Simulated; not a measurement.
**Relaxation of GaCuSe2**

Wanted: the geometry at rest of GaCuSe2 (a structure type of another compound, with these elements put in), relaxing cell and atoms, and its electronic structure there.

Program: an electronic-structure code. Level of theory: DFT, PBEsol, no spin polarisation, plane waves, PAW. These are calculated values, not measurements.

**What was measured.**

Ellipsometry at room temperature on a single crystal, grown from indium solvent and containing a little In in place of Ga, gives a valence-band top with a spin-orbit splitting of 0.227 eV and a crystal-field splitting $-\Delta_{cf}$ of 0.093 eV, the sign being reversed [1]. Both are parameters derived from the three lowest gap energies; with both interactions present, neither equals a separation between adjacent levels at $\Gamma$.

In the same crystal the $E_1(A)$ transition, fitted as a critical point, lies at $3.127 \pm 0.002$ eV for $\mathbf{E} \parallel c$ and $3.247 \pm 0.005$ eV for $\mathbf{E} \perp c$ [1]. The ordinary refractive index is 2.904 at 1.4 eV [1]; dispersion places this above the static electronic limit.

A Cu-poor, polycrystalline co-evaporated film on soda-lime glass, possibly with a trace of Cu$_2$Se, has a direct gap of $1.62 \pm 0.01$ eV from a Tauc plot [2]. This is a little below the usual crystal value of about 1.7 eV, and it is an absorption-edge extrapolation, not a fitted critical point. Against a static calculation without spin-orbit coupling, that coupling lowers the gap by roughly 0.05 eV, and lattice vibrations lower it further.

Sources

[1] "Optical functions and electronic structure of CuInSe2, CuGaSe2, CuInS2, and CuGaS2" (2001, arXiv:cond-mat/0112048)
[2] "Surface and Bulk Effects of K in Cu$_{1-x}$K$_x$In$_{1-y}$Ga$_y$Se$_2$ Solar Cells" (2017, arXiv:1704.01593)

Compared below:

From “Growth and anisotropy of transport properties of CuGaSe2 single crystals”, 2018, pmc:6251020, for a powder of GaCuSe2: lattice constant c 11.052 ± 0.003 Å.

The runs below are set against these values where they give the same quantity.

**1. The system as given**

The structure is tetragonal, space group I-42d (No. 122). The conventional cell has a = 5.782 Å, b = 5.782 Å, c = 11.243 Å, α = 90.00°, β = 90.00°, γ = 90.00°. Around Se (site symmetry 2) lie 2 Ga at 2.45 Å and 2 Cu at 2.51 Å. Cu (site symmetry -4) has 4 Se at 2.51 Å as nearest neighbours. Ga (site symmetry -4) has 4 Se at 2.45 Å as nearest neighbours.

In its conventional cell, by symmetry (the run takes the cell typed in the input):

```cif
data_structure
_symmetry_space_group_name_H-M 'I-42d'
_symmetry_Int_Tables_number 122
_cell_length_a 5.7820
_cell_length_b 5.7820
_cell_length_c 11.2428
_cell_angle_alpha 90.000
_cell_angle_beta 90.000
_cell_angle_gamma 90.000
_cell_volume 375.86
loop_
_atom_site_label
_atom_site_type_symbol
_atom_site_symmetry_multiplicity
_atom_site_Wyckoff_symbol
_atom_site_fract_x
_atom_site_fract_y
_atom_site_fract_z
_atom_site_occupancy
Se1 Se 8 d 0.76000 0.75000 0.62500 1
Cu1 Cu 4 a 0.00000 0.00000 0.00000 1
Ga1 Ga 4 b 0.50000 0.50000 0.00000 1
```

It starts from an earlier solution of the starting cell (checkpoint.read).

**2. The relaxation**

input.yaml

```yaml
crystal:
  lattice:
    - [0.0, 5.781968, 0.0]
    - [5.781968, 0.0, 0.0]
    - [2.890984, 2.890984, -5.621386]
  atoms:
    - { symbol: Se, position: [0.375, 0.385, 0.75] }
    - { symbol: Se, position: [0.615, 0.125, 0.25] }
    - { symbol: Se, position: [0.875, 0.865, 0.75] }
    - { symbol: Se, position: [0.135, 0.625, 0.25] }
    - { symbol: Cu, position: [0.0, 0.0, 0.0] }
    - { symbol: Cu, position: [0.75, 0.25, 0.5] }
    - { symbol: Ga, position: [0.5, 0.5, 0.0] }
    - { symbol: Ga, position: [0.25, 0.75, 0.5] }
  symmetry: { tolerance: 0.0003 }
kpoints:
  mp_grid: { grid: [5, 5, 5], shift: [0, 0, 0] }
magnetization:
  spin_polarized: false
scf:
  occupations: { method: cold, width: 0.0273 }
  lower_state_search: "off"
hamiltonian:
  pseudopotentials: { kind: paw }
  xc: pbesol
basis:
  ecutwfc: 420
  fft_grid_basis: typed
relax:
  max_steps: 40
  cell: { p_target: 0.0 }
  f_tol: 0.03
output:
  forces: true
  stress: true
  eigenvalues: true
  bader: true
  populations: true
  elf: true
  write_potential: true
  volumetric_format: npy
  dos:
    e_range: [-12, 8]
    de: 0.05
    projected: { site_lists: { Cu: [Cu], Ga: [Ga], Se: [Se] } }
checkpoint:
  read: saved_state
```

Started as:

```sh
> dft run input.yaml --threads 2 --pin off --max-ram 3584MiB --backend cpu --events-out ev --progress --plain --runs-dir out
```

Standard output, shortened:

```text
Warning: checkpoint.read: basis.xc_grid differs: saved 1, current 2 (points along each axis for each point of the dense box; where the key is left out runs that use forces, runs that use the stress, dielectric runs by a finite field, finite-displacement phonons, runs of [...]
Warning: RAYON_NUM_THREADS=2 ignored (pool sized by the plan → 2); use --threads N
[...]
Pseudopotentials: kind: paw
Pseudopotential: Se, paw, valence charge 16, recommended cutoff 420 eV (normal), Se.paw
Pseudopotential: Cu, paw, valence charge 19, recommended cutoff 420 eV (normal), Cu.paw
Pseudopotential: Ga, paw, valence charge 13, recommended cutoff 420 eV (normal), Ga.paw
Functional definition: PBEsol
[...]
Crystal: 8 atoms, lattice volume = 187.929 Å³
Basis set: ecut = 420 eV, 3667 PW (Γ), exchange–correlation on 80×80×96 points (8 copies of the dense FFT grid, shifted against one another)
Bands: 77, of which v1, the nominal top of the filled ones, is band 64 counted from 1 (63 counted from 0)
Symmetry: 8 space group operations
Space group: I-42d (ITA 122), of the structure as read, at distance tolerance 1.7e-3 Å
k-points: 18 of 125 (time reversal used)
[...]
SCF iter   1: F=—  HF=-42364.005479 eV  |F-HF|=—  |Δ(HF+E_count)|=         —  Δρ=7.99e-4  dr2=9.69e-4  ethr=9.98e-7  ⟨swp⟩=3.1  Hψ=7926  notcnv=0
[...]
relax step   1: F+E_penalty+E_count = -42364.00660554 eV  Δ(F+E_penalty+E_count) = +0.000e0 eV  max|allowed force component| = 6.764e-1 eV/Å  Δτ_max = 0.0000 Å  P = -4.530 GPa  Ω = 187.929 Å³  (7 SCF iters, dr2 threshold 1.00e-7 eV, accepted)
[...]
relax step   3: F+E_penalty+E_count = -42364.42176517 eV  Δ(F+E_penalty+E_count) = -2.995e-2 eV  max|allowed force component| = 4.126e-2 eV/Å  Δτ_max = 0.0355 Å  P = +0.537 GPa  Ω = 170.439 Å³  energy of the carried Pulay correction = +3.901e-3 eV  (10 SCF iters, dr2 threshold 8.00e-7 eV, accepted)
[...]
relax step   4: F+E_penalty+E_count = -42364.42397269 eV  Δ(F+E_penalty+E_count) = -2.208e-3 eV  max|allowed force component| = 2.194e-2 eV/Å  Δτ_max = 0.0021 Å  P = -0.115 GPa  Ω = 171.999 Å³  energy of the carried Pulay correction = +3.538e-3 eV  (9 SCF iters, dr2 threshold 8.00e-7 eV, accepted)
[...]
```

**3. More of the same log**

Output, continued:

```text
iter 1 solved again at ethr=2.68e-8 eV; its pass at ethr=3.10e-3 eV (dr2=3.43e-5 eV) is discarded
SCF iter   1: F=—  HF=-42364.423562 eV  |F-HF|=—  |Δ(HF+E_count)|=         —  Δρ=1.61e-4  dr2=3.01e-5  ethr=2.68e-8  ⟨swp⟩=2.0  Hψ=5274  notcnv=0
preconditioner: auto → Resta (q_TF=auto, 2.598 Å⁻¹)  ε∞=4.9  [insulator: Δε(μ)=0.123 eV  Ē_g=12.250 eV  σ=0.027 eV  W_gap=1.00  n_scr=60 (ndim 8)  ℏωp=24.0 eV  f_vac=0.112  D(μ)=0.00/eV (n_scr^D=0)  ε∞_Penn≈4.9]
SCF iter   2: F=—  HF=-42364.423499 eV  |F-HF|=—  |Δ(HF+E_count)|=   6.33e-6  S|Δr|=   1.85e-4  Δρ=8.69e-5  dr2=7.90e-6  ethr=2.35e-8  ⟨swp⟩=2.4  Hψ=1945  notcnv=0
SCF iter   3: F=—  HF=-42364.423569 eV  |F-HF|=—  |Δ(HF+E_count)|=   8.46e-7  S|Δr|=   2.27e-4  Δρ=1.05e-4  dr2=1.22e-5  ethr=6.17e-9  ⟨swp⟩=2.0  Hψ=2538  notcnv=0
SCF iter   4: F=—  HF=-42364.423509 eV  |F-HF|=—  |Δ(HF+E_count)|=   2.10e-6  S|Δr|=   1.92e-4  Δρ=1.50e-5  dr2=3.72e-7  ethr=6.17e-9  ⟨swp⟩=2.0  Hψ=2502  notcnv=0
SCF iter   5: F=—  HF=-42364.423516 eV  |F-HF|=—  |Δ(HF+E_count)|=   1.46e-7  S|Δr|=   2.53e-5  Δρ=6.02e-6  dr2=4.84e-8  ethr=2.90e-10  ⟨swp⟩=2.0  Hψ=2034  notcnv=0
SCF iter   6: F=-42364.423516 eV  HF=-42364.423516 eV  |F-HF|=5.04e-9  |Δ(HF+E_count)|=   1.49e-8  S|Δr|=   9.46e-7  Δρ=1.73e-6  dr2=7.49e-9  ethr=3.07e-11  ⟨swp⟩=7.0  Hψ=8345  notcnv=0
Mixer restart at iter 6: flushing history
SCF iter   7: F=—  HF=-42364.424231 eV  |F-HF|=—  |Δ(HF+E_count)|=         —  Δρ=1.67e-6  dr2=2.93e-9  ethr=5.85e-12  ⟨swp⟩=2.0  Hψ=2394  notcnv=0
SCF iter   8: F=-42364.424231 eV  HF=-42364.424231 eV  |F-HF|=1.35e-8  |Δ(HF+E_count)|=   3.27e-9  S|Δr|=   2.76e-8  Δρ=3.05e-6  dr2=1.04e-8  ethr=2.29e-12  ⟨swp⟩=7.1  Hψ=7818  notcnv=0
SCF 5 converged in 8 iterations: F = -42364.424231 eV  dr2 = 1.04e-8
relax step   5: F+E_penalty+E_count = -42364.42423224 eV  Δ(F+E_penalty+E_count) = -2.596e-4 eV  max|allowed force component| = 8.567e-6 eV/Å  Δτ_max = 0.0024 Å  P = -0.000 GPa  Ω = 171.737 Å³  energy of the carried Pulay correction = +3.599e-3 eV  (8 SCF iters, dr2 threshold 3.93e-8 eV, accepted)
Initial wavefunctions: pseudopotential atomic-orbital guess (no wavefunctions were taken with the density)
iter 1 solved again at ethr=1.32e-7 eV; its pass at ethr=3.10e-3 eV (dr2=1.69e-4 eV) is discarded
SCF iter   1: F=—  HF=-42364.419673 eV  |F-HF|=—  |Δ(HF+E_count)|=         —  Δρ=1.19e-4  dr2=4.45e-6  ethr=1.32e-7  ⟨swp⟩=3.1  Hψ=8693  notcnv=0
preconditioner: auto → Resta (q_TF=auto, 2.598 Å⁻¹)  ε∞=4.9  [insulator: Δε(μ)=0.122 eV  Ē_g=12.250 eV  σ=0.027 eV  W_gap=1.00  n_scr=60 (ndim 8)  ℏωp=24.0 eV  f_vac=0.113  D(μ)=0.00/eV (n_scr^D=0)  ε∞_Penn≈4.9]
SCF iter   2: F=—  HF=-42364.419583 eV  |F-HF|=—  |Δ(HF+E_count)|=   9.14e-6  S|Δr|=   3.24e-4  Δρ=1.67e-4  dr2=3.00e-5  ethr=3.48e-9  ⟨swp⟩=2.0  Hψ=2538  notcnv=0
SCF iter   3: F=—  HF=-42364.419739 eV  |F-HF|=—  |Δ(HF+E_count)|=   3.39e-6  S|Δr|=   5.00e-4  Δρ=1.46e-4  dr2=2.07e-5  ethr=3.48e-9  ⟨swp⟩=2.6  Hψ=2556  notcnv=0
SCF iter   4: F=—  HF=-42364.419644 eV  |F-HF|=—  |Δ(HF+E_count)|=   5.95e-6  S|Δr|=   2.92e-4  Δρ=2.03e-5  dr2=4.39e-7  ethr=3.48e-9  ⟨swp⟩=2.0  Hψ=2538  notcnv=0
SCF iter   5: F=—  HF=-42364.419657 eV  |F-HF|=—  |Δ(HF+E_count)|=   1.31e-7  S|Δr|=   4.27e-5  Δρ=7.77e-6  dr2=5.48e-8  ethr=3.43e-10  ⟨swp⟩=2.0  Hψ=2034  notcnv=0
SCF iter   6: F=—  HF=-42364.419658 eV  |F-HF|=—  |Δ(HF+E_count)|=   3.73e-8  S|Δr|=   5.04e-6  Δρ=4.85e-6  dr2=2.45e-8  ethr=4.28e-11  ⟨swp⟩=2.0  Hψ=2034  notcnv=0
SCF iter   7: F=—  HF=-42364.419657 eV  |F-HF|=—  |Δ(HF+E_count)|=   1.18e-9  S|Δr|=   4.71e-6  Δρ=5.77e-7  dr2=1.68e-10  ethr=1.91e-11  ⟨swp⟩=2.0  Hψ=2393  notcnv=0
SCF iter   8: F=-42364.419656 eV  HF=-42364.419656 eV  |F-HF|=1.46e-11  |Δ(HF+E_count)|=  5.02e-10  S|Δr|=   8.40e-7  Δρ=1.88e-7  dr2=2.98e-11  ethr=1.00e-12  ⟨swp⟩=6.2  Hψ=7261  notcnv=0
Mixer restart at iter 8: flushing history
SCF iter   9: F=—  HF=-42364.420390 eV  |F-HF|=—  |Δ(HF+E_count)|=         —  Δρ=1.36e-6  dr2=2.22e-9  ethr=1.00e-12  ⟨swp⟩=1.0  Hψ=1386  notcnv=0
SCF iter  10: F=—  HF=-42364.420390 eV  |F-HF|=—  |Δ(HF+E_count)|=   1.70e-9  S|Δr|=   2.87e-8  Δρ=2.98e-6  dr2=9.42e-9  ethr=1.00e-12  ⟨swp⟩=2.2  Hψ=2542  notcnv=0  recentre
SCF iter  11: F=—  HF=-42364.420390 eV  |F-HF|=—  |Δ(HF+E_count)|=   1.96e-9  S|Δr|=   2.08e-8  Δρ=4.62e-7  dr2=2.77e-10  ethr=1.00e-12  ⟨swp⟩=2.0  Hψ=2538  notcnv=0
SCF iter  12: F=-42364.420390 eV  HF=-42364.420390 eV  |F-HF|=7.28e-12  |Δ(HF+E_count)|=  5.09e-11  S|Δr|=   3.14e-9  Δρ=7.48e-8  dr2=1.20e-11  ethr=1.00e-12  ⟨swp⟩=5.1  Hψ=7341  notcnv=0
SCF 6 converged in 12 iterations: F = -42364.420390 eV  dr2 = 1.20e-11
relax step   6: F+E_penalty+E_count = -42364.42039151 eV  Δ(F+E_penalty+E_count) = +3.841e-3 eV  max|allowed force component| = 3.088e-4 eV/Å  Δτ_max = 0.0000 Å  P = +0.003 GPa  Ω = 171.737 Å³  stress off target by 3.56e-3 GPa  SCF on the basis re-selected at this cell (its energy is not comparable with the rows above)  (12 SCF iters)
basis re-selected at this cell: Δ(F+E_penalty+E_count) = +3.841e-3 eV, ΔP = +0.003 GPa vs the last step (what re-selecting the basis moved, of the pressure what is left beyond the Pulay correction that the steps carried, after the strain that the cell walked since its last selection, with what the two solves' SCF thresholds leave and, on support functions, any second-order correction that the steps lacked; it is no measure of the basis error at this ecutwfc). This SCF's stress stands 3.56e-3 GPa from its target on what of the cell is left free (relax.cell.stress_tol is 5.00e-2 GPa) and its largest allowed force component is 3.09e-4 eV/Å (relax.f_tol is 3.00e-2 eV/Å): within both
SCF converged after 12 iterations
Stability not checked: this state was not tested for a lower state beside it, because cold or Methfessel-Paxton smearing, or corrected tetrahedra, fill the levels in a way that the test cannot read (fill_not_monotonic; see scf.lower_state_search)
Free energy (F): -42364.420390 eV
F+E_penalty+E_count: -42364.420392 eV  (lagrangian_ev)
Harris-Foulkes:  -42364.420390 eV  (|F-HF|=7.28e-12)
Internal energy: -42364.420390 eV  (E = F + TS)
E sigma→0 (E₀):  -42364.420390 eV
Fermi energy:    8.976147 eV
Smearing:        width narrowed from 0.0273 eV (input) to 0.0179 eV after iteration 8, whose occupations did not sum to the number of electrons (Fermi level in a gap)
Step filling:    the computed levels leave a gap of 0.1220 eV = 6.8 smearing widths at the electron count; against every level under it full and every level over it empty, smearing changes F+E_penalty+E_count by +9.71e-9 meV and its σ→0 estimate by -4.90e-7 meV
--- Per-component energies (eV) ---
  E_band       = -2617.109205
  E_kinetic    = 1307.938431
  E_local      = -24880.617334  (includes V_loc(G=0)·N_el)
  E_nonlocal   = -716.315287
  E_hartree    = 11644.390385
  E_xc         = -726.292888
  E_vxc        = -736.778423  (∫ρ·V_xc dr)
  E_paw        = -14639.696589  (= ΣΔE_a)
  E_vpaw       = -880.115633  (= ΣTr[D̂ρ^β])
  E_aug_tail   = -0.002073  (compensation charges beyond the density's cutoff)
  E_ewald      = -14359.997197
  E_core_change = 6.172162  (= ΣΔE_core)
  E_smearing   = 0.000000  (= −TS)
  E_closure    = 0.000000  (closes the sum)
  E_count      = -0.000001  (occupations off the electron count; not in F)
  Σ components = -42364.420390   (vs F -42364.420390, Δ=0.00e0)
--- Forces (eV/Å), atoms counted from 1 ---
  atom   1  Se    -0.00030876    -0.00000000     0.00000000
  atom   2  Se     0.00000000     0.00030876     0.00000000
  atom   3  Se     0.00030876    -0.00000000    -0.00000000
  atom   4  Se    -0.00000000    -0.00030876     0.00000000
  atom   5  Cu    -0.00000000     0.00000000    -0.00000000
  atom   6  Cu     0.00000000     0.00000000     0.00000000
  atom   7  Ga     0.00000000     0.00000000     0.00000000
  atom   8  Ga    -0.00000000     0.00000000     0.00000000
  max |Σ_I F_I| component: 1.46e-17 eV/Å
--- Stress (GPa, compression-positive) ---
        0.003561       0.000000      -0.000000
        0.000000       0.003561       0.000000
       -0.000000       0.000000       0.002463
  P = ⅓ Tr σ = 0.0032 GPa (0.032 kbar)
--- Band table (eV; the first three rows and the last of 18) ---
  k-point 0: bands = ["-102.6831", "-102.6830", "-60.2489", "-60.2488", "-60.2253", "-60.2253", "-60.2252", "-60.2252", "-39.2302", "-39.2301", "-39.2301", "-39.2301", "-39.2285", "-39.2284", "-39.2281", "-39.2281", "-39.1732", "-39.1731", "-39.1730", "-39.1730", "-39.1463", "-39.1460", "-39.1458", "-39.1458", "-39.1336", "-39.1336", "-39.1335", "-39.1335", "-6.6639", "-6.6619", "-6.6619", "-6.5098", "-6.4947", "-6.4947", "-6.4525", "-6.4471", "-6.4437", "-6.4319", "-5.8014", "-4.1640", "-4.1624", "-4.1624", "1.1913", "2.4278", "3.6858", "4.1303", "4.1825", "4.6162", "4.6162", "5.2078", "5.2078", "5.5045", "5.5045", "5.5659", "6.5734", "6.6256", "6.7227", "7.0415", "7.0785", "7.0785", "7.1799", "8.8113", "8.8113", "8.9031", "9.0251", "10.6710", "10.9902", "12.7829", "12.7829", "13.1287", "13.6140", "13.6140", "13.7503", "14.0439", "15.2328", "15.2328", "15.4616"]
  k-point 1: bands = ["-102.6830", "-102.6830", "-60.2489", "-60.2488", "-60.2252", "-60.2252", "-60.2252", "-60.2252", "-39.2302", "-39.2301", "-39.2301", "-39.2301", "-39.2285", "-39.2284", "-39.2281", "-39.2281", "-39.1732", "-39.1731", "-39.1730", "-39.1730", "-39.1463", "-39.1461", "-39.1458", "-39.1458", "-39.1336", "-39.1336", "-39.1335", "-39.1335", "-6.6633", "-6.6633", "-6.6557", "-6.5388", "-6.4916", "-6.4916", "-6.4551", "-6.4474", "-6.4425", "-6.4312", "-5.6618", "-4.3611", "-4.1707", "-4.1707", "1.3493", "2.2391", "3.6272", "4.4727", "4.4730", "4.7349", "4.7349", "5.2132", "5.2132", "5.3427", "5.4983", "5.4983", "6.5011", "6.7033", "6.8087", "6.9048", "7.1751", "7.2105", "7.2105", "8.0405", "8.5146", "8.5146", "10.1933", "10.7155", "11.0996", "11.8969", "11.8969", "12.2750", "13.0512", "13.4605", "13.8882", "13.8882", "16.6147", "16.6147", "16.6967"]
  k-point 2: bands = ["-102.6830", "-102.6830", "-60.2489", "-60.2488", "-60.2253", "-60.2253", "-60.2252", "-60.2252", "-39.2302", "-39.2301", "-39.2301", "-39.2301", "-39.2284", "-39.2284", "-39.2281", "-39.2281", "-39.1731", "-39.1731", "-39.1730", "-39.1730", "-39.1462", "-39.1461", "-39.1458", "-39.1458", "-39.1336", "-39.1336", "-39.1335", "-39.1335", "-6.6655", "-6.6655", "-6.6309", "-6.5900", "-6.4867", "-6.4867", "-6.4558", "-6.4528", "-6.4363", "-6.4322", "-5.2996", "-4.8154", "-4.1842", "-4.1842", "1.6447", "1.9281", "3.9037", "4.5086", "4.9440", "4.9440", "4.9744", "5.1223", "5.2418", "5.2418", "5.4788", "5.4788", "6.5074", "6.5919", "6.7476", "6.8429", "7.3299", "7.5073", "7.5073", "7.6178", "8.0212", "8.0212", "10.6403", "10.6542", "10.8324", "10.8324", "11.3940", "11.8356", "12.6665", "12.7986", "15.0237", "15.0237", "16.4029", "16.5156", "16.5156"]
  k-point 17: bands = ["-102.6830", "-102.6830", "-60.2489", "-60.2488", "-60.2252", "-60.2252", "-60.2252", "-60.2252", "-39.2302", "-39.2302", "-39.2301", "-39.2301", "-39.2283", "-39.2283", "-39.2282", "-39.2282", "-39.1731", "-39.1731", "-39.1731", "-39.1730", "-39.1461", "-39.1460", "-39.1459", "-39.1459", "-39.1336", "-39.1336", "-39.1335", "-39.1335", "-6.6847", "-6.6787", "-6.6211", "-6.5727", "-6.5053", "-6.5013", "-6.4461", "-6.4438", "-6.4408", "-6.4360", "-5.0127", "-4.6008", "-4.4660", "-4.3213", "1.5035", "1.8088", "3.2597", "3.5696", "4.1086", "4.9706", "5.3038", "5.3057", "5.3982", "5.5197", "5.6594", "5.6781", "6.7600", "6.7653", "6.8569", "6.9393", "7.3243", "7.5326", "7.7139", "7.7743", "8.2237", "8.4629", "10.3061", "10.3135", "12.0286", "12.2945", "13.2405", "13.5150", "13.6819", "13.9238", "14.4926", "14.7681", "14.9016", "15.1395", "15.8209"]
--- Relaxed structure (5 steps of the walk, 5 accepted, 1 SCFs on fresh bases) ---
  F+E_penalty+E_count = -42364.42039151 eV   max|allowed force component| = 3.088e-4 eV/Å   (the final SCF, on the basis selected at the relaxed cell)
  beside F it holds: electron-count term
  cell:  # Å, volume = 171.7372 Å³
    - [-7.873592503449724e-33, 5.569245614751078, 5.443471360409685e-33]
    - [5.569245614751078, -1.0789737875097767e-32, 8.314385635835726e-18]
    - [2.784622807375539, 2.784622807375539, -5.536962730300229]
  atoms:
    - { symbol: Se, position: [0.37500000000000006, 0.3668735991287198, 0.7500000000000001] }
    - { symbol: Se, position: [0.6331264008712802, 0.12499999999999997, 0.25000000000000006] }
    - { symbol: Se, position: [0.8750000000000002, 0.8831264008712802, 0.7500000000000001] }
    - { symbol: Se, position: [0.11687359912871959, 0.6250000000000001, 0.25000000000000006] }
    - { symbol: Cu, position: [-1.5001150784445753e-19, 9.375719240279775e-21, 6.402480782450533e-34] }
    - { symbol: Cu, position: [0.75, 0.24999999999999994, 0.5000000000000001] }
    - { symbol: Ga, position: [0.5, 0.5, 0.0] }
    - { symbol: Ga, position: [0.24999999999999994, 0.75, 0.5000000000000001] }
--- Löwdin populations: 8 sites ---
  site symbol       q [e]
     0     Se     16.2460
     1     Se     16.2460
     2     Se     16.2460
     3     Se     16.2460
     4     Cu     18.4291
     5     Cu     18.4291
     6     Ga     12.8415
     7     Ga     12.8415
  spilling = 0.003707 (of n_electrons = 128.000000)
--- Bader charges: 8 sites ---
  site symbol  charge [e]  shift [e]
     0     Se     -0.6281     0.0000
     1     Se     -0.6280     0.0000
     2     Se     -0.6281     0.0000
     3     Se     -0.6281     0.0000
     4     Cu      0.3244     0.0012
     5     Cu      0.3244     0.0012
     6     Ga      0.9317     0.0013
     7     Ga      0.9317     0.0013
  estimated error of the sums over rays = 4.1e-4 e
```

It took 2.7 min on 2 threads of Arm Neoverse V2, shared host; peak memory 0.63 GiB.

The steps of the relaxation:

```
step  energy from step 1 (eV/cell)  largest force component (eV/Å)  pressure (GPa)  volume (Å³)
   1                        0.0000                          0.6764           -4.53       187.93
   2                       -0.3852                          0.2373           -1.21       175.08
   3                       -0.4152                          0.0413            0.54       170.44
   4                       -0.4174                          0.0219           -0.11       172.00
   5                       -0.4176                          0.0000            0.00       171.74
   6                       -0.4138                          0.0003            0.00       171.74
```

Step 1 is the start. Step 6 repeats the geometry before on a plane-wave basis chosen anew for that cell, so the energy can jump there without any move; the table keeps such jumps.

| input's cell | before | after | change |
| --- | --- | --- | --- |
| a (Å) | 5.782 | 5.569 | -3.7 % |
| b (Å) | 5.782 | 5.569 | -3.7 % |
| c (Å) | 6.951 | 6.795 | -2.2 % |
| α (°) | 65.42 | 65.81 | +0.38° |
| β (°) | 65.42 | 65.81 | +0.38° |
| volume (Å³/atom) | 23.49 | 21.47 | -8.6 % |

The largest move, 0.10 Å, apart from the change of the cell, is shared by several atoms, Se4 among them.

**4. Density of states**

States per cell by energy window, from dos.tsv and pdos.tsv (tetrahedra; eV from the Fermi level):

```
from    to  total  Cu d  Ga s  Ga p  Se p
-8.0  -7.0   2.25  0.03  0.97  0.06  1.07
-7.0  -6.0   1.75  0.06  0.58  0.05  0.85
-6.0  -5.0   3.01  0.16  0.02  0.37  1.94
-5.0  -4.0   5.85  0.83  0.06  0.77  3.84
-4.0  -3.0  11.15  3.68  0.03  0.72  6.46
-3.0  -2.0   7.90  7.29  0.09  0.17  0.27
-2.0  -1.0   8.29  5.68  0.11  0.24  1.85
-1.0   0.0   3.81  1.80  0.02  0.12  1.70
 0.0   1.0   0.03  0.00  0.01  0.00  0.01
 1.0   2.0   3.00  0.12  0.92  0.33  1.15
 2.0   3.0   2.92  0.07  0.34  1.15  0.63
 3.0   4.0   3.83  0.04  0.10  1.67  0.61
```

On the mesh the valence top lies at -0.07 eV and the conduction bottom at 0.05 eV on this scale.

**5. Charges**

By element, from the tables in the log (a charge is positive for electrons lost): Löwdin charges also hold the electrons that the projection spills.

```
element  atoms  Bader charge (e)  Bader volume (Å³)  Löwdin charge (e)
     Se      4             -0.63               27.5              -0.25
     Cu      2             +0.32               15.5              +0.57
     Ga      2             +0.93               15.4              +0.16
```

Löwdin charges rest on a small set of atomic orbitals that misses 0.4 % of the electrons, so they need not add up to the cell's charge and can differ from Bader's even in sign.

(Part 1 of 2 ends here.)
